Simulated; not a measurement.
Cell and atoms are relaxed with the symmetry kept. Start:

```cif
data_structure
_symmetry_space_group_name_H-M 'P4_2/mmc'
_symmetry_Int_Tables_number 131
_cell_length_a 3.2428
_cell_length_b 3.2428
_cell_length_c 4.9480
_cell_angle_alpha 90.000
_cell_angle_beta 90.000
_cell_angle_gamma 90.000
_cell_volume 52.03
loop_
_atom_site_label
_atom_site_type_symbol
_atom_site_symmetry_multiplicity
_atom_site_Wyckoff_symbol
_atom_site_fract_x
_atom_site_fract_y
_atom_site_fract_z
_atom_site_occupancy
Zr1 Zr 2 c 0.00000 0.50000 0.00000 1
H1 H 2 e 0.00000 0.00000 0.75000 1
```

These are results of an electronic-structure code, DFT PBEsol, scalar-relativistic, plane waves, PAW, not measurements.

Plane waves to 420 eV, a k mesh through Γ of 14×14×8 on the computed 4-atom cell and Gaussian smearing (0.10 eV); no spin polarisation.

What does it relax to?

The volume decreases by 0.31 Å³/atom to 12.70 Å³/atom, and the energy falls by 3.8 meV/atom. Final structure:
```yaml
crystal:
  lattice:
    - [3.19028, 0.00000, 0.00000]
    - [0.00000, 3.19028, 0.00000]
    - [0.00000, 0.00000, 4.99051]
  atoms:
    - { symbol: Zr, position: [0.00000, 0.50000, 0.00000] }
    - { symbol: Zr, position: [0.50000, 0.00000, 0.50000] }
    - { symbol: H, position: [0.00000, 0.00000, 0.75000] }
    - { symbol: H, position: [0.00000, 0.00000, 0.25000] }
```

A run of the PBEsol cell relaxation behind this (4 atoms in its input) needed 38 s (wall time) on one thread of Arm Neoverse V2, with a peak memory of 0.43 GiB. The command was `dft run input.yaml --threads 1 --pin off --max-ram 3072MiB --backend cpu --events-out ev --progress --plain --runs-dir out`. The host was shared with other jobs. The program was a development build.
